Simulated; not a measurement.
Here is a calculation.

The input input.yaml:

```yaml
crystal:
  lattice:
    - [0.0, 3.182, 3.182]
    - [3.182, 0.0, 3.182]
    - [3.182, 3.182, 0.0]
  atoms:
    - { symbol: Pt, position: [0.0, 0.0, 0.0] }
    - { symbol: In, position: [0.75, 0.75, 0.75] }
    - { symbol: In, position: [0.25, 0.25, 0.25] }
hamiltonian:
  xc: pbe
  pseudopotentials: { kind: paw_fr }
magnetization:
  noncollinear: true
  spin_orbit: true
kpoints:
  mp_grid: { grid: [7, 7, 7] }
  band_path:
    path:
      - [[0.0, 0.0, 0.0], [0.5, 0.0, 0.5], [0.5, 0.25, 0.75], [0.375, 0.375, 0.75], [0.0, 0.0, 0.0], [0.5, 0.5, 0.5], [0.625, 0.25, 0.625], [0.5, 0.25, 0.75], [0.5, 0.5, 0.5], [0.375, 0.375, 0.75]]
      - [[0.625, 0.25, 0.625], [0.5, 0.0, 0.5]]
    npoints: 14
scf:
  occupations: { method: fermi_dirac, width: 0.05 }
  n_extra_bands: 7
output:
  forces: true
  stress: true
  eigenvalues: true
  fatbands: false
```

Potentials or basis: built-in PAW.

Launch:

```console
$ dft run input.yaml --threads 2 --pin off --max-ram 5632MiB --backend cpu --events-out ev --progress --plain --runs-dir out
```

Question: What does it give for the pressure?

Answer: 5.2 GPa.

Question: What does it give for the band gap on the k mesh?

Answer: None (metal or under the smearing width).

Levels at the corners of the path, in eV from the Fermi level:
```tsv
point	band 42	band 43	band 44	band 45	band 46	band 47	band 48	band 49	band 50	band 51
Γ	1.08	3.64	3.64	4.44	4.44	4.48	4.48	4.48	4.48	5.21
X	-2.33	-1.63	-1.63	-1.54	-1.54	1.61	1.61	3.58	3.58	9.84
W	-2.31	-2.25	-2.25	-0.99	-0.99	4.75	4.75	4.80	4.80	6.27
K	-2.53	-1.78	-1.78	-0.58	-0.58	2.49	2.49	5.47	5.47	7.49
Γ	1.08	3.64	3.64	4.44	4.44	4.48	4.48	4.48	4.48	5.21
L	-2.55	1.05	1.05	1.81	1.81	3.31	3.31	3.47	3.47	4.77
U	-2.53	-1.78	-1.78	-0.58	-0.58	2.49	2.49	5.47	5.47	7.49
W	-2.31	-2.25	-2.25	-0.99	-0.99	4.75	4.75	4.80	4.80	6.27
L	-2.55	1.05	1.05	1.81	1.81	3.31	3.31	3.47	3.47	4.77
K	-2.53	-1.78	-1.78	-0.58	-0.58	2.49	2.49	5.47	5.47	7.49
U	-2.53	-1.78	-1.78	-0.58	-0.58	2.49	2.49	5.47	5.47	7.49
X	-2.33	-1.63	-1.63	-1.54	-1.54	1.61	1.61	3.58	3.58	9.84
```

The PBE band structure with spin-orbit coupling behind this (3 atoms in its input) took 38 s on 2 threads of Arm Neoverse V2, with a peak memory of 0.72 GiB. The host was shared, so the time is rough. The program was a development build.
